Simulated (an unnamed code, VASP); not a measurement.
MgZnO2 in VASP and in the unnamed code

File INCAR:

```
  ALGO = Normal
  EDIFF = 1E-7
  ENCUT = 520
  GGA = PE
  ISIF = 2
  ISMEAR = -1
  LASPH = T
  LCHARG = F
  LREAL = F
  LWAVE = F
  NBANDS = 21
  NELM = 100
  PREC = Accurate
  SIGMA = 0.05
```

KPOINTS

```
k-points
0
Gamma
  9 9 5
```

The input POSCAR:

```
MgZnO2
1.0
    3.2835146298      0.0000000000      0.0000000000
   -1.6417573149      2.8436070831      0.0000000000
    0.0000000000      0.0000000000      5.1741385439
Zn Mg O
1 1 2
Direct
    0.6666666667      0.3333333333      0.0031840000
    0.3333333333      0.6666666667      0.4967400000
    0.6666666667      0.3333333333      0.3893440000
    0.3333333333      0.6666666667      0.8827320000
```

Contents of input.yaml:

```yaml
crystal:
  lattice:
    - [3.2835146298, 0.0, 0.0]
    - [-1.6417573149, 2.8436070831, 0.0]
    - [0.0, 0.0, 5.1741385439]
  atoms:
    - { symbol: Zn, position: [0.6666666667, 0.3333333333, 0.003184] }
    - { symbol: Mg, position: [0.3333333333, 0.6666666667, 0.49674] }
    - { symbol: O, position: [0.6666666667, 0.3333333333, 0.389344] }
    - { symbol: O, position: [0.3333333333, 0.6666666667, 0.882732] }
hamiltonian:
  xc: pbe
  pseudopotentials: { kind: paw }
kpoints:
  mp_grid: { grid: [9, 9, 5] }
scf:
  occupations: { method: fermi_dirac, width: 0.05 }
output:
  forces: true
  stress: true
  eigenvalues: true
```

Change from the starting cell: volume scaled by 0.98.

Alike in both runs: task single point; functional PBE; k mesh 9 × 9 × 5; occupations fermi-dirac, width 0.05 eV; no spin polarisation.

|  | VASP | unnamed code |
| --- | --- | --- |
| version | VASP 6.6.1 | unnamed code |
| potentials or method | VASP PAW PBE potentials, release 64 (Zn, Mg, O) | unnamed-code PAW |
| plane-wave cutoff (eV) | 520 | 420 |
| valence electrons in the cell | 26 | 34 |

VASP gave:

* gap on the k mesh at the Fermi level (eV): 1.75
* least direct gap on the mesh (eV): 1.75
* pressure (GPa): 2.1
* largest component of the traceless stress (GPa): 0.10
* rms of the force components (eV/Å): 0.031

**Question.** Which values does the unnamed code return?

**Answer.** gap on the k mesh at the Fermi level (eV): 1.77; least direct gap on the mesh (eV): 1.77; pressure (GPa): 1.8; largest component of the traceless stress (GPa): 0.12; rms of the force components (eV/Å): 0.009.

Atom by atom the forces differ by 0.027 eV/Å (rms over components). The functional is the same, so the differences come from potentials, cutoffs and numerics. The two sets of potentials don't hold the same shells in valence.

Caveats: odd divisions of the mesh miss points on the zone boundary, where band edges often lie, so the gap on the mesh can be too wide (unnamed code); the pressure holds a Pulay correction of +0.6 GPa for the finite cutoff (unnamed code).

Time and hardware:

- unnamed code: 1.2 s of wall time on 2 threads of an Intel Xeon 6975P-C (Granite Rapids), started by `dft run input.yaml --threads 2 --pin off --max-ram 5120MiB --backend cpu --events-out ev --progress --plain --runs-dir out`.

Each time is that of a single run on a shared host, so it is rough. A run may also have computed things that aren't shown. The unnamed code was a development build.
